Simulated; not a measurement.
# LuNiC2 (Amm2): notebook, part 2 of 2

### Step 4. Single point, PBEsol, collinear spin, ferromagnetic start

input.yaml reads:

```yaml
crystal:
  lattice:
    - [3.44770319, 0.0, 0.0]
    - [0.0, 2.22836484, 2.95699915]
    - [0.0, -2.22836484, 2.95699915]
  atoms:
    - { symbol: Lu, position: [0.0, 0.99823287, 0.99823287] }
    - { symbol: Ni, position: [0.5, 0.38890523, 0.38890523], spin: 0.5 }
    - { symbol: C, position: [0.5, 0.54479085, 0.85307206] }
    - { symbol: C, position: [0.5, 0.85307206, 0.54479085] }
hamiltonian:
  xc: pbesol
  pseudopotentials: { kind: paw }
magnetization:
  spin_polarized: true
  initial_magnetization: 0.5
  spin_locking: { lock_magnetization: hard }
kpoints:
  mp_grid: { grid: [7, 6, 6] }
scf:
  occupations: { method: fermi_dirac, width: 0.05 }
  lower_state_search: "off"
output:
  forces: true
  stress: true
  eigenvalues: true
  write_density: true
  write_potential: true
  elf: true
  volumetric_format: npy
```

Potentials or basis: built-in PAW.

Launch:

```console
$ dft run input.yaml --threads 2 --pin off --max-ram 5632MiB --backend cpu --events-out ev --progress --plain --runs-dir out
```

Log:

```text
Warning: output.stress: scf.convergence.dr2_threshold = 1e-7 eV (the SCF's general default) is looser than the 4e-10 eV advised for a printed stress (1e-10 eV for each atom of the cell: 4). What an SCF threshold leaves in a stress goes as its square root, and in the free energy as the threshold itself, and one threshold admits the most on a small cell: of the crystals measured, under no hybrid functional and no lock of the moments, on runs that ended without the residual-converged pass, on stresses that held no estimate of that error, the worst erred by over 100 MPa in a component at 1e-7 eV an atom and by under 5 at 1e-10. Set scf.convergence.dr2_threshold to 4e-10 eV or tighter. The threshold is an SCF's pass mark: one that does not reach it within its budget of iterations ends unconverged, or closes short of it on a stop that the run arms, and scf.convergence.dr2_threshold's page says what that costs each kind of run
Warning: RAYON_NUM_THREADS=2 ignored (pool sized by the plan → 2); use --threads N
Engine: dft, x86_64-unknown-linux-gnu
[... 88 lines left out ...]
  k-point 1 ↑: bands = ["-87.1220", "-47.8521", "-47.8016", "-47.3490", "-39.2473", "-9.9803", "-9.9628", "-9.9251", "0.7071", "7.6549", "9.7579", "11.2460", "11.6989", "11.8784", "11.9246", "11.9715", "11.9877", "12.0220", "12.2753", "12.7690", "13.1614", "13.9338", "14.0446", "14.3657", "15.1596", "17.0748", "17.9745", "18.8079", "20.7025", "20.8905", "21.4722"]
  k-point 2 ↑: bands = ["-87.1220", "-47.8523", "-47.8018", "-47.3490", "-39.2450", "-10.0769", "-9.9530", "-9.9251", "1.0780", "6.9966", "10.2066", "11.4978", "11.5836", "11.8625", "11.9605", "11.9710", "11.9967", "12.0192", "12.2381", "12.4356", "13.0777", "13.4972", "14.0795", "14.5192", "14.9821", "17.0013", "18.4862", "18.9255", "20.8905", "20.9660", "21.7835"]
  k-point 51 ↓: bands = ["-86.8838", "-47.6351", "-47.5576", "-47.1184", "-39.1927", "-10.2034", "-9.9921", "-9.9404", "1.5997", "8.4159", "9.1573", "10.8285", "11.2496", "11.9565", "11.9728", "11.9837", "11.9869", "11.9911", "12.0170", "12.0437", "12.9741", "13.4992", "14.5579", "14.8781", "15.3484", "16.2625", "18.6399", "21.0971", "22.6424", "22.6777", "23.1383"]
```

rho_z.tsv:

```text
# z_ang	rho[e/angstrom^3]	rho_spin[e/angstrom^3]
# format = dft-planar-average/11
# lattice	3.447703190	0.000000000	0.000000000
# lattice	0.000000000	2.228364840	2.956999150
# lattice	0.000000000	-2.228364840	2.956999150
# sites	4
# site	71	0.000000000	0.000000000	5.903547496
# site	28	1.723851595	0.000000000	2.299984869
# site	6	1.723851595	-0.686963009	4.133479437
# site	6	1.723851595	0.686963009	4.133479437
0.000000	2.390350e0	9.182793e-3
0.148105	2.118850e0	7.825029e-3
0.296210	1.569857e0	6.474094e-3
0.444315	1.022831e0	5.600965e-3
0.592420	6.486951e-1	5.356894e-3
0.740526	4.875798e-1	5.863078e-3
[... 17 lines left out ...]
3.406418	1.736424e0	1.059259e-2
3.554523	2.221771e0	1.008566e-2
```

v_z.tsv:

```text
# z_ang	v_es[eV]	v_tot_up[eV]	v_tot_dn[eV]
# format = dft-planar-average/11
# xc	pbesol
# density_cutoff_ev	1680
# datasets	Lu=:simpson_from_first_knot:soft:shift=-1045822	Ni=:simpson_from_first_knot:soft:shift=-1124341	C=:simpson_from_first_knot:soft:shift=-124771
# lattice	3.447703190	0.000000000	0.000000000
# lattice	0.000000000	2.228364840	2.956999150
# lattice	0.000000000	-2.228364840	2.956999150
# sites	4
# site	71	0.000000000	0.000000000	5.903547496
# site	28	1.723851595	0.000000000	2.299984869
# site	6	1.723851595	-0.686963009	4.133479437
# site	6	1.723851595	0.686963009	4.133479437
0.000000	1.075595e0	-1.257284e1	-1.241177e1
0.148105	2.638257e0	-1.065470e1	-1.051013e1
0.296210	4.486337e0	-8.300947e0	-8.179810e0
0.444315	6.532652e0	-5.704093e0	-5.606101e0
0.592420	8.296604e0	-3.413198e0	-3.328585e0
0.740526	9.305433e0	-2.081415e0	-2.001019e0
[... 17 lines left out ...]
3.406418	-3.768451e-2	-1.368020e1	-1.351450e1
3.554523	5.012662e-2	-1.372150e1	-1.355334e1
```

Wall time 5.7 s (2 threads of AMD EPYC 9R45 (Zen 5), shared host); peak memory 0.52 GiB.

What came out:

```
Free energy     : -20911.2460 eV
Pressure        : -2.0 GPa
Largest force   : 0.192 eV/Å
Net moment      : 0.50 μB per cell
Absolute moment : 0.50 μB per cell
Site moments    : Lu +0.06; Ni +0.19; C +0.02 μB
```

Forces in eV/Å, atoms in the order of the input:
```
Lu   0.000  0.000  0.128
Ni   0.000  0.000 -0.065
C    0.000 -0.190 -0.031
C    0.000  0.190 -0.031
```

Caveat: spin-orbit coupling is left out, which moves the levels of the heavy elements; the total moment is fixed, so each spin has its own Fermi level; the PAW data sets come from PBE, with cores solved anew for the run's functional, which leaves a small shift of forces and pressure; the thresholds are loose for stress.

### Step 5. Single point, PBEsol, collinear spin, ferromagnetic start

Changes to input.yaml since step 4:

```diff
@@ -7,3 +7,3 @@
     - { symbol: Lu, position: [0.0, 0.99823287, 0.99823287] }
-    - { symbol: Ni, position: [0.5, 0.38890523, 0.38890523], spin: 0.5 }
+    - { symbol: Ni, position: [0.5, 0.38890523, 0.38890523], spin: 0.8 }
     - { symbol: C, position: [0.5, 0.54479085, 0.85307206] }
@@ -15,3 +15,3 @@
   spin_polarized: true
-  initial_magnetization: 0.5
+  initial_magnetization: 0.8
   spin_locking: { lock_magnetization: hard }
```

Potentials or basis: built-in PAW.

Launch:

```console
$ dft run input.yaml --threads 2 --pin off --max-ram 5632MiB --backend cpu --events-out ev --progress --plain --runs-dir out
```

Log:

```text
Warning: output.stress: scf.convergence.dr2_threshold = 1e-7 eV (the SCF's general default) is looser than the 4e-10 eV advised for a printed stress (1e-10 eV for each atom of the cell: 4). What an SCF threshold leaves in a stress goes as its square root, and in the free energy as the threshold itself, and one threshold admits the most on a small cell: of the crystals measured, under no hybrid functional and no lock of the moments, on runs that ended without the residual-converged pass, on stresses that held no estimate of that error, the worst erred by over 100 MPa in a component at 1e-7 eV an atom and by under 5 at 1e-10. Set scf.convergence.dr2_threshold to 4e-10 eV or tighter. The threshold is an SCF's pass mark: one that does not reach it within its budget of iterations ends unconverged, or closes short of it on a stop that the run arms, and scf.convergence.dr2_threshold's page says what that costs each kind of run
Warning: RAYON_NUM_THREADS=2 ignored (pool sized by the plan → 2); use --threads N
[... 8 set-up lines as earlier in the session ...]
Crystal: 4 atoms, lattice volume = 45.436 Å³
Basis set: ecut = 420 eV, 893 PW (Γ), exchange–correlation on 48×50×50 points (8 copies of the dense FFT grid, shifted against one another)
Bands: 32, of which v1, the nominal top of the filled ones, is band 26 counted from 1 (25 counted from 0)
[... 64 lines left out ...]
--- Forces (eV/Å), atoms counted from 1 ---
  atom   1  Lu     0.00000000     0.00000000     0.17686129
  atom   2  Ni     0.00000000     0.00000000    -0.09187284
  atom   3  C      0.00000000    -0.30567936    -0.04250197
  atom   4  C      0.00000000     0.30567936    -0.04250197
  max |Σ_I F_I| component: 1.55e-5 eV/Å
--- Stress (GPa, compression-positive) ---
       -2.602139       0.000000      -0.000000
        0.000000      -1.033126      -0.000000
       -0.000000      -0.000000      -1.060636
  P = ⅓ Tr σ = -1.5653 GPa (-15.653 kbar)
--- Band table (eV; the first three rows and the last of 104) ---
  k-point 0 ↑: bands = ["-87.2106", "-47.9219", "-47.8837", "-47.4586", "-39.2233", "-9.9362", "-9.9319", "-9.9050", "0.5208", "8.0304", "9.5107", "11.0075", "11.7679", "11.9212", "11.9335", "11.9998", "12.0050", "12.0456", "12.2580", "12.9154", "12.9547", "13.8956", "14.2586", "14.5052", "15.3831", "17.0692", "17.2210", "18.8904", "20.7003", "20.9555", "21.2516", "22.1016"]
  k-point 1 ↑: bands = ["-87.2106", "-47.9220", "-47.8838", "-47.4586", "-39.2221", "-9.9743", "-9.9270", "-9.9168", "0.6926", "7.6328", "9.7379", "11.2431", "11.7121", "11.9079", "11.9524", "12.0003", "12.0074", "12.0440", "12.2908", "12.7488", "13.0770", "13.9041", "13.9625", "14.2898", "15.1124", "17.0324", "17.9390", "18.7722", "20.6624", "20.8868", "21.4318", "22.4281"]
  k-point 2 ↑: bands = ["-87.2106", "-47.9221", "-47.8840", "-47.4585", "-39.2198", "-10.0709", "-9.9175", "-9.9171", "1.0645", "6.9788", "10.1835", "11.5022", "11.5798", "11.8866", "11.9892", "12.0013", "12.0168", "12.0406", "12.2415", "12.4291", "13.0568", "13.4125", "13.9960", "14.4508", "14.9365", "16.9558", "18.4424", "18.8901", "20.8855", "20.9352", "21.7472", "22.1430"]
  k-point 51 ↓: bands = ["-86.8436", "-47.5846", "-47.5089", "-47.1040", "-39.1457", "-10.1383", "-9.9442", "-9.8999", "1.6268", "8.4604", "9.1821", "10.8659", "11.2951", "11.9989", "12.0066", "12.0170", "12.0267", "12.0309", "12.0514", "12.0758", "13.0252", "13.5305", "14.5917", "14.8973", "15.3738", "16.2947", "18.6966", "21.1432", "22.6997", "22.7332", "23.1918", "23.2850"]
```

v_z.tsv:

```text
# z_ang	v_es[eV]	v_tot_up[eV]	v_tot_dn[eV]
# format = dft-planar-average/11
# xc	pbesol
# density_cutoff_ev	1680
# datasets	Lu=:simpson_from_first_knot:soft:shift=-1045822	Ni=:simpson_from_first_knot:soft:shift=-1124341	C=:simpson_from_first_knot:soft:shift=-124771
# lattice	3.447703190	0.000000000	0.000000000
# lattice	0.000000000	2.228364840	2.956999150
# lattice	0.000000000	-2.228364840	2.956999150
# sites	4
# site	71	0.000000000	0.000000000	5.903547496
# site	28	1.723851595	0.000000000	2.299984869
# site	6	1.723851595	-0.686963009	4.133479437
# site	6	1.723851595	0.686963009	4.133479437
0.000000	1.114246e0	-1.258937e1	-1.233391e1
0.148105	2.673088e0	-1.067052e1	-1.043882e1
0.296210	4.514692e0	-8.316011e0	-8.118748e0
0.444315	6.552471e0	-5.719564e0	-5.556041e0
0.592420	8.306622e0	-3.433064e0	-3.287018e0
0.740526	9.305115e0	-2.108977e0	-1.965068e0
[... 17 lines left out ...]
3.406418	4.320967e-4	-1.369526e1	-1.343725e1
3.554523	8.979698e-2	-1.373786e1	-1.347351e1
```

Run time: 5.3 s. Hardware: 2 threads of AMD EPYC 9R45 (Zen 5), shared host; peak memory 0.52 GiB.

Results:

```
Free energy     : -20911.0964 eV
Pressure        : -1.6 GPa
Largest force   : 0.309 eV/Å
Net moment      : 0.80 μB per cell
Absolute moment : 0.80 μB per cell
Site moments    : Lu +0.10; Ni +0.29; C +0.03 μB
```

Forces on the atoms (eV/Å):
```
Lu   0.000  0.000  0.177
Ni   0.000  0.000 -0.092
C    0.000 -0.306 -0.043
C    0.000  0.306 -0.043
```

Caveat: spin-orbit coupling is left out, which moves the levels of the heavy elements; the total moment is fixed, so each spin has its own Fermi level; the PAW data sets come from PBE, with cores solved anew for the run's functional, which leaves a small shift of forces and pressure; the thresholds are loose for stress.

### Step 6. Single point, PBEsol, collinear spin, ferromagnetic start

Changes to input.yaml since step 5:

```diff
@@ -7,3 +7,3 @@
     - { symbol: Lu, position: [0.0, 0.99823287, 0.99823287] }
-    - { symbol: Ni, position: [0.5, 0.38890523, 0.38890523], spin: 0.8 }
+    - { symbol: Ni, position: [0.5, 0.38890523, 0.38890523], spin: 1.0 }
     - { symbol: C, position: [0.5, 0.54479085, 0.85307206] }
@@ -15,3 +15,3 @@
   spin_polarized: true
-  initial_magnetization: 0.8
+  initial_magnetization: 1.0
   spin_locking: { lock_magnetization: hard }
```

Potentials or basis: built-in PAW.

Launch:

```console
$ dft run input.yaml --threads 2 --pin off --max-ram 5632MiB --backend cpu --events-out ev --progress --plain --runs-dir out
```

It took 5 s on 2 threads of AMD EPYC 9R45 (Zen 5), shared host; peak memory 0.52 GiB.

The run converged. Its results:

```
Free energy     : -20910.9474 eV
Pressure        : -1.0 GPa
Largest force   : 0.418 eV/Å
Net moment      : 1.00 μB per cell
Absolute moment : 1.00 μB per cell
Site moments    : Lu +0.12; Ni +0.37; C +0.04 μB
```

Forces on the atoms (eV/Å):
```
Lu   0.000  0.000  0.168
Ni   0.000  0.000 -0.108
C    0.000 -0.417 -0.030
C    0.000  0.417 -0.030
```

Stress tensor (GPa, compression positive):
```
-2.35  0.00  0.00
 0.00 -0.27  0.00
 0.00  0.00 -0.43
```

Caveat: spin-orbit coupling is left out, which moves the levels of the heavy elements; the total moment is fixed, so each spin has its own Fermi level; the PAW data sets come from PBE, with cores solved anew for the run's functional, which leaves a small shift of forces and pressure; the thresholds are loose for stress.

### Step 7. The runs side by side

```tsv
spin	fixed moment (μB)	pressure (GPa)	moment (μB)	largest force (eV/Å)
collinear, program default start	0.0	-2.4	0.00	0.14
collinear, ferromagnetic start	0.2	-2.3	0.20	0.15
collinear, ferromagnetic start	0.5	-2.0	0.50	0.19
collinear, ferromagnetic start	0.8	-1.6	0.80	0.31
collinear, ferromagnetic start	1.0	-1.0	1.00	0.42
```

Alike in all rows: task single point; level PBEsol; potentials or basis built-in PAW; cell as given; k mesh 7 × 6 × 6; cutoff (eV) 420; smearing fermi-dirac 0.05 eV.

Caveats: spin-orbit coupling is left out, which moves the levels of the heavy elements; the total moment is fixed, so each spin has its own Fermi level; the PAW data sets come from PBE, with cores solved anew for the run's functional, which leaves a small shift of forces and pressure; the thresholds are loose for stress.

Absolute energies hang on the potentials; compare differences alone.
